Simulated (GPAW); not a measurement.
Al2Pt: relaxation of cell and atoms with PBEsol+D3(BJ)

Al2Pt:

```
Pt Al
1.0
     0.00000    2.95500    2.95500
     2.95500    0.00000    2.95500
     2.95500    2.95500    0.00000
Pt Al
1 2
Direct
  0.00000 0.00000 0.00000
  0.75000 0.75000 0.75000
  0.25000 0.25000 0.25000
```

```json
{"Program": "GPAW 26.7.0", "Task": "relaxation of cell and atoms", "Functional": "PBEsol", "Dispersion": "D3(BJ)", "Potentials or basis": "PAW data sets generated in the run's folder for this functional", "Cutoff": "600 eV", "Basis": "pw", "k mesh": "8 × 8 × 8", "Occupations": "fermi-dirac, width 0.05 eV", "Spin": "no spin polarisation", "Maxiter": "150", "Optimizer": "BFGS", "Fmax": "0.02 eV/Å", "Max steps": "60", "Convergence": "density=1e-05 forces=0.0001"}
```

```json
{"Relaxed volume": "16.67 Å³/atom", "Relaxed cell": "a = 4.135 Å, b = 4.135 Å, c = 4.135 Å, α = 60.00°, β = 60.00°, γ = 60.00°", "Space group after relaxing (to 0.05 Å)": "Fm-3m (No. 225)", "Energy gained by relaxing": "7.1 meV/atom", "Ionic steps": "3", "Pressure after relaxing": "0.1 GPa", "Band gap on the k mesh": "none (metal or under the smearing width)", "Dispersion energy per atom": "-0.417 eV"}
```

Step by step:
| step | energy change (eV) | largest force (eV/Å) | pressure (GPa) | volume (Å³) |
| --- | --- | --- | --- | --- |
| 1 | 0.0000 | 0.0000 | -4.22 | 51.61 |
| 2 | -0.0079 | 0.0000 | -3.38 | 51.27 |
| 3 | -0.0212 | 0.0000 | 0.14 | 50.00 |

Final structure:
```yaml
crystal:
  lattice:
    - [0.00000, 2.92401, 2.92401]
    - [2.92401, 0.00000, 2.92401]
    - [2.92401, 2.92401, 0.00000]
  atoms:
    - { symbol: Pt, position: [0.00000, 0.00000, 0.00000] }
    - { symbol: Al, position: [0.75000, 0.75000, 0.75000] }
    - { symbol: Al, position: [0.25000, 0.25000, 0.25000] }
```

Levels at points of the mesh, in eV from the Fermi level:
| k point | band 9 | band 10 | band 11 | band 12 | band 13 | band 14 |
| --- | --- | --- | --- | --- | --- | --- |
| (0.00, 0.00, 0.00) | -3.83 | 3.25 | 3.86 | 3.86 | 3.86 | 5.60 |
| (0.50, 0.50, 0.00) | -3.48 | -3.31 | -1.64 | -1.64 | 3.38 | 3.38 |
| (0.50, 0.50, 0.50) | -3.59 | -3.59 | 1.05 | 1.05 | 3.82 | 5.28 |

Run time: 57 s on 1 thread of Arm Neoverse V2, on a shared host, peak memory 0.21 GiB.

Caveat: the real-space grid changes only in steps as the cell moves; pairwise dispersion overbinds metals, which lowers pressure and volume. The run has no spin-orbit coupling, so splittings on Pt are missing.
